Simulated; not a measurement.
# SiTe2 (P-3m1): further runs

One crystal, SiTe2, is run at these levels: PBE; tasks: single point, relaxation of cell and atoms.

Everything below comes from runs of the program. Logs are shortened: lines on timing, memory, paths and dates and some standing lists are left out, and cuts for length are marked.

**1. The crystal as given**

Symmetry: P-3m1, No. 164, trigonal system. Conventional cell: a = 3.800 Å, b = 3.800 Å, c = 7.079 Å, α = 90.00°, β = 90.00°, γ = 120.00°. Te (site symmetry 3m) is surrounded by 3 Si at 2.72 Å. Around Si (site symmetry -3m) lie 6 Te at 2.72 Å.

The cell comes from a database or a generator and needn't be the stable form of this composition.

**2. Single point, PBE**

input.yaml

```yaml
crystal:
  lattice:
    - [3.8004703723, 0.0, 0.0]
    - [-1.9002351861, 3.2913038887, 0.0]
    - [0.0, 0.0, 7.0790864]
  atoms:
    - { symbol: Te, position: [0.6666666667, 0.3333333333, 0.2265916] }
    - { symbol: Te, position: [0.3333333333, 0.6666666667, 0.7734084] }
    - { symbol: Si, position: [0.0, 0.0, 0.0] }
hamiltonian:
  xc: pbe
  pseudopotentials: { kind: paw }
kpoints:
  mp_grid: { grid: [8, 8, 4] }
scf:
  occupations: { method: gaussian, width: 0.011 }
output:
  forces: true
  stress: true
  eigenvalues: true
```

Potentials or basis: built-in PAW.

On the command line:

```
$ dft run input.yaml --threads 2 --pin off --max-ram 5632MiB --backend cpu --events-out ev --progress --plain --runs-dir out
```

The program printed:

```text
Warning: RAYON_NUM_THREADS=2 ignored (pool sized by the plan → 2); use --threads N
Engine: dft, x86_64-unknown-linux-gnu
Pseudopotentials: kind: paw
Pseudopotential: Te, paw, valence charge 16, recommended cutoff 420 eV (normal), Te.paw
Pseudopotential: Si, paw, valence charge 4, recommended cutoff 420 eV (normal), Si.paw
Functional definition: PBE
  parameter kappa = 0.804
  parameter beta = 0.06672455060314922
  exchange = pbe_x(kappa = kappa, mu = beta*pi^2/3)
  correlation = pbe_c(beta = beta)
Crystal: 3 atoms, lattice volume = 88.549 Å³
Basis set: ecut = 420 eV, 1739 PW (Γ), exchange–correlation on 54×54×96 points (8 copies of the dense FFT grid, shifted against one another)
Bands: 22, of which v1, the nominal top of the filled ones, is band 18 counted from 1 (17 counted from 0)
Symmetry: 12 space group operations
Space group: P-3m1 (ITA 164), of the structure as read, at distance tolerance 4.5e-5 Å
k-points: 35 of 256
Non-local potential: Te, projectors of the file, l = 0: 2, l = 1: 2, l = 2: 2, l = 3: 2
Non-local potential: Si, projectors of the file, l = 0: 2, l = 1: 2, l = 2: 2
PAW form: soft (Blöchl's): semilocal exchange-correlation on the pseudo side does not see the compensation charge
PAW one-centre angular grid: Te, 590 points (default); XC on 64 Gauss nodes
PAW one-centre angular grid: Si, 110 points (default); XC on 64 Gauss nodes
Initial density: superposition of atomic densities (neutral atoms: chi_scale 0, normalization atom), corrected by the library's trained network
Initial wavefunctions: pseudopotential atomic-orbital guess
Functional: x = pbe(κ = 0.804, μ = 0.2195149727645171), c = pbe(β = 0.06672455060314922)
SCF iter   1: F=—  HF=-14595.595986 eV  |F-HF|=—  |Δ(HF+E_count)|=         —  Δρ=1.97e-3  dr2=3.86e-3  ethr=1.77e-3  ⟨swp⟩=7.1  Hψ=4046  notcnv=0
preconditioner: auto → Resta (q_TF=auto, 2.348 Å⁻¹)  ε∞=4.5  [insulator: Δε(μ)=0.037 eV  Ē_g=8.436 eV  σ=0.011 eV  W_gap=0.98  n_scr=22 (ndim 8)  ℏωp=15.8 eV  f_vac=0.057  D(μ)=0.31/eV (n_scr^D=0)  ε∞_Penn≈4.5]
SCF iter   2: F=—  HF=-14595.595203 eV  |F-HF|=—  |Δ(HF+E_count)|=   7.83e-4  Δρ=1.12e-3  dr2=1.41e-3  ethr=1.07e-5  ⟨swp⟩=2.4  Hψ=1846  notcnv=0  defer=4
SCF iter   3: F=—  HF=-14595.595607 eV  |F-HF|=—  |Δ(HF+E_count)|=   4.04e-4  Δρ=4.13e-4  dr2=1.93e-4  ethr=3.91e-6  ⟨swp⟩=2.1  Hψ=1537  notcnv=0  defer=4
SCF iter   4: F=—  HF=-14595.595529 eV  |F-HF|=—  |Δ(HF+E_count)|=   7.81e-5  Δρ=1.69e-4  dr2=2.69e-5  ethr=5.36e-7  ⟨swp⟩=2.1  Hψ=1383  notcnv=0  defer=4
SCF iter   5: F=—  HF=-14595.595513 eV  |F-HF|=—  |Δ(HF+E_count)|=   1.56e-5  Δρ=3.25e-5  dr2=1.04e-6  ethr=7.48e-8  ⟨swp⟩=2.0  Hψ=1397  notcnv=0  defer=4
SCF iter   6: F=—  HF=-14595.595514 eV  |F-HF|=—  |Δ(HF+E_count)|=   1.20e-6  Δρ=1.23e-5  dr2=1.79e-7  ethr=2.88e-9  ⟨swp⟩=3.0  Hψ=1424  notcnv=0  defer=4
SCF iter   7: F=-14595.595514 eV  HF=-14595.595514 eV  |F-HF|=6.95e-10  |Δ(HF+E_count)|=   7.47e-8  Δρ=3.18e-6  dr2=5.94e-9  ethr=2.78e-10  ⟨swp⟩=6.3  Hψ=3197  notcnv=0
SCF 1 converged in 7 iterations: F = -14595.595514 eV  dr2 = 5.94e-9
SCF converged after 7 iterations
Free energy (F): -14595.595514 eV
Harris-Foulkes:  -14595.595514 eV  (|F-HF|=6.95e-10)
Internal energy: -14595.595502 eV  (E = F + TS)
E sigma→0 (E₀):  -14595.595508 eV
Entropy (-TS):   -0.000013 eV (-0.004 meV/atom)
Fermi energy:    7.759611 eV
--- Per-component energies (eV) ---
  E_band       = -536.391290
  E_kinetic    = 401.780376
  E_local      = -2894.055984  (includes V_loc(G=0)·N_el)
  E_nonlocal   = -595.852245
  E_hartree    = 1784.554389
  E_xc         = -303.754545
  E_vxc        = -255.048154  (∫ρ·V_xc dr)
  E_paw        = -9837.164300  (= ΣΔE_a)
  E_vpaw       = -762.327736  (= ΣTr[D̂ρ^β])
  E_aug_tail   = -0.000399  (compensation charges beyond the density's cutoff)
  E_ewald      = -3151.102793
  E_smearing   = -0.000013  (= −TS)
  E_closure    = 0.000000  (closes the sum)
  Σ components = -14595.595514   (vs F -14595.595514, Δ=0.00e0)
--- Forces (eV/Å), atoms counted from 1 ---
  atom   1  Te     0.00000000     0.00000000     0.22819866
  atom   2  Te    -0.00000000    -0.00000000    -0.22819866
  atom   3  Si     0.00000000     0.00000000     0.00000000
  max |Σ_I F_I| component: 2.31e-18 eV/Å
--- Stress (GPa, compression-positive) ---
        0.118061       0.000000      -0.000000
       -0.000000       0.118061      -0.000000
       -0.000000      -0.000000       1.592221
  P = ⅓ Tr σ = 0.6094 GPa (6.094 kbar)
--- Band table (eV; the first three rows and the last of 35) ---
  k-point 0: bands = ["-28.8720", "-28.8720", "-28.8717", "-28.8717", "-28.8247", "-28.8247", "-28.8220", "-28.8220", "-28.8110", "-28.8094", "-5.6455", "-3.6831", "1.3916", "6.7944", "7.1290", "7.1290", "7.6877", "7.6877", "8.7255", "10.8921", "11.0767", "11.0767"]
  k-point 1: bands = ["-28.8720", "-28.8720", "-28.8717", "-28.8717", "-28.8246", "-28.8246", "-28.8221", "-28.8221", "-28.8108", "-28.8095", "-5.6152", "-3.7716", "1.6931", "5.9561", "7.1198", "7.1198", "7.7136", "7.7136", "9.2070", "10.7975", "11.0114", "11.0114"]
  k-point 2: bands = ["-28.8720", "-28.8720", "-28.8717", "-28.8717", "-28.8245", "-28.8245", "-28.8222", "-28.8222", "-28.8106", "-28.8097", "-5.5828", "-3.8591", "2.0607", "5.2459", "7.1112", "7.1112", "7.7393", "7.7393", "9.4906", "10.7233", "10.9477", "10.9477"]
  k-point 34: bands = ["-28.8691", "-28.8685", "-28.8659", "-28.8657", "-28.8278", "-28.8259", "-28.8255", "-28.8234", "-28.8053", "-28.8052", "-2.9804", "-2.8088", "-0.2705", "2.8761", "3.2716", "3.9505", "6.5642", "6.7997", "8.7788", "11.0719", "11.1896", "12.2653"]
```

Run time: 2 s. Hardware: 2 threads of Intel Xeon Platinum 8488C (Sapphire Rapids), shared host; peak memory 0.44 GiB.

What came out:

- Free energy: -14595.5955 eV
- Pressure: 0.6 GPa
- Largest force: 0.228 eV/Å
- Band gap on the k mesh: none (metal or under the smearing width)

Forces on the atoms (eV/Å):
```
Te   0.000  0.000  0.228
Te   0.000  0.000 -0.228
Si   0.000  0.000  0.000
```

Levels at points of the mesh, in eV from the Fermi level:
| k point | band 15 | band 16 | band 17 | band 18 | band 19 | band 20 | band 21 | band 22 |
| --- | --- | --- | --- | --- | --- | --- | --- | --- |
| (0.00, 0.00, 0.00) | -0.63 | -0.63 | -0.07 | -0.07 | 0.97 | 3.13 | 3.32 | 3.32 |
| (0.00, 0.00, -0.50) | -0.65 | -0.65 | -0.02 | -0.02 | 1.73 | 2.96 | 3.19 | 3.19 |
| (0.00, -0.50, 0.00) | -3.20 | -2.83 | -1.71 | -0.44 | -0.15 | 2.88 | 3.98 | 4.26 |
| (0.00, -0.50, -0.50) | -2.78 | -2.64 | -1.20 | -0.66 | -0.61 | 2.73 | 3.61 | 4.01 |

Caveat: this functional lacks dispersion, which binds the layers, so the pressure and a relaxed spacing across them are unreliable. Spin-orbit coupling is left out, which matters for the levels of Te.

**3. Relaxation of cell and atoms, PBE**

input.yaml: that of step 2 with these lines changed.

```diff
@@ -15,3 +15,3 @@
 scf:
-  occupations: { method: gaussian, width: 0.011 }
+  occupations: { method: fermi_dirac, width: 0.05 }
 output:
@@ -20 +20,5 @@
   eigenvalues: true
+relax:
+  f_tol: 0.01
+  max_steps: 40
+  cell: { stress_tol: 0.05 }
```

Potentials or basis: built-in PAW.

On the command line:

```
$ dft run input.yaml --threads 2 --pin off --max-ram 5632MiB --backend cpu --events-out ev --progress --plain --runs-dir out
```

Wall time 14 s (2 threads of Intel Xeon Platinum 8488C (Sapphire Rapids), shared host); peak memory 0.47 GiB.

It converged, with:

- Free energy: -14595.6136 eV
- Relaxed volume: 31.13 Å³/atom
- Relaxed cell: a = 3.787 Å, b = 3.787 Å, c = 7.519 Å, α = 90.00°, β = 90.00°, γ = 120.00°
- Space group after relaxing (to 0.05 Å): P-3m1 (No. 164)
- Energy gained by relaxing: 3.8 meV/atom
- Ionic steps: 8
- Pressure after relaxing: 0.0 GPa
- Band gap on the k mesh: none (metal or under the smearing width)

The path:
```csv
step,energy change (eV),largest force (eV/Å),volume (Å³)
1,0.0000,0.2278,88.55
2,-0.0073,0.0373,88.96
3,-0.0086,0.0240,89.74
4,-0.0105,0.0114,91.75
5,-0.0107,0.0055,92.85
6,-0.0107,0.0002,93.12
7,-0.0107,0.0002,93.40
8,-0.0115,0.0003,93.40
```

Final structure:
```yaml
crystal:
  lattice:
    - [3.78724, 0.00000, 0.00000]
    - [-1.89362, 3.27985, 0.00000]
    - [0.00000, 0.00000, 7.51937]
  atoms:
    - { symbol: Te, position: [0.66667, 0.33333, 0.21710] }
    - { symbol: Te, position: [0.33333, 0.66667, 0.78290] }
    - { symbol: Si, position: [0.00000, 0.00000, 0.00000] }
```

Levels at points of the mesh, in eV from the Fermi level:
| k point | band 14 | band 15 | band 16 | band 17 | band 18 | band 19 | band 20 | band 21 | band 22 |
| --- | --- | --- | --- | --- | --- | --- | --- | --- | --- |
| (0.00, 0.00, 0.00) | -1.42 | -0.56 | -0.56 | 0.00 | 0.00 | 0.98 | 3.18 | 3.26 | 3.26 |
| (0.00, 0.00, -0.50) | -2.47 | -0.57 | -0.57 | 0.02 | 0.02 | 1.69 | 3.01 | 3.19 | 3.19 |
| (0.00, -0.50, 0.00) | -5.33 | -3.17 | -2.74 | -1.71 | -0.51 | -0.28 | 2.82 | 3.83 | 4.25 |
| (0.00, -0.50, -0.50) | -5.43 | -2.84 | -2.72 | -1.37 | -0.67 | -0.59 | 2.68 | 3.52 | 3.92 |

Caveat: the plane-wave basis is chosen anew once the cell has moved, so the energies of steps on either side of that aren't comparable; this functional lacks dispersion, which binds the layers, so the pressure and a relaxed spacing across them are unreliable. The run has no spin-orbit coupling, so splittings on Te are missing.
